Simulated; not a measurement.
## Na2Te (Fm-3m), two-dimensional strain map

Level of theory: DFT r2SCAN, scalar-relativistic, plane waves, PAW. Cutoff 500 eV, Γ-centred 6×6×6 k-points, Gaussian smearing of 0.05 eV. No spin polarisation. Energies are free energies at this smearing, counted from the undisturbed cell; pressure is positive in compression.

Reference structure (as given, not relaxed at this level; it stands at -0.3 GPa, and it needn't be the usual structure):

```
Na Te
1.0
     0.00000    3.65700    3.65700
     3.65700    0.00000    3.65700
     3.65700    3.65700    0.00000
Na Te
2 1
Direct
  0.25000 0.25000 0.25000
  0.75000 0.75000 0.75000
  0.00000 0.00000 0.00000
```

The cell is strained by p along both x and y and by q along z, fractional coordinates fixed. Points are written (p, q).

Energy above the undisturbed cell in meV/atom (a dash: not computed):

| p \ q | -0.030 | -0.015 | 0.000 | 0.015 | 0.030 |
| --- | --- | --- | --- | --- | --- |
| -0.030 | ? | 8.1 | 5.6 | 4.8 | 5.7 |
| -0.015 | 4.5 | 1.6 | ? | 0.9 | 3.1 |
| 0.000 | 1.5 | -0.1 | 0.0 | ? | 4.8 |
| 0.015 | 3.1 | 2.7 | 3.8 | 6.5 | ? |
| 0.030 | 8.8 | 9.5 | 11.6 | 15.1 | 20.0 |

Q: Fill in the withheld energies.

A: (-0.030, -0.030): 12.6; (-0.015, 0.000): 0.4; (0.000, 0.015): 1.7; (0.015, 0.030): 10.6.

Cost: 25 of the runs behind this (r2SCAN single point; inputs of 3 atoms) took 4.4 to 8.7 s of wall time each (median 6.1 s), on one thread of Arm Neoverse V2 or virtual AMD Turin (Zen 5). Launch command: `dft run input.yaml --threads 1 --pin off --max-ram 2560MiB --backend cpu --events-out ev --progress --plain --runs-dir out`. The hosts were shared with other jobs. The program was a development build.
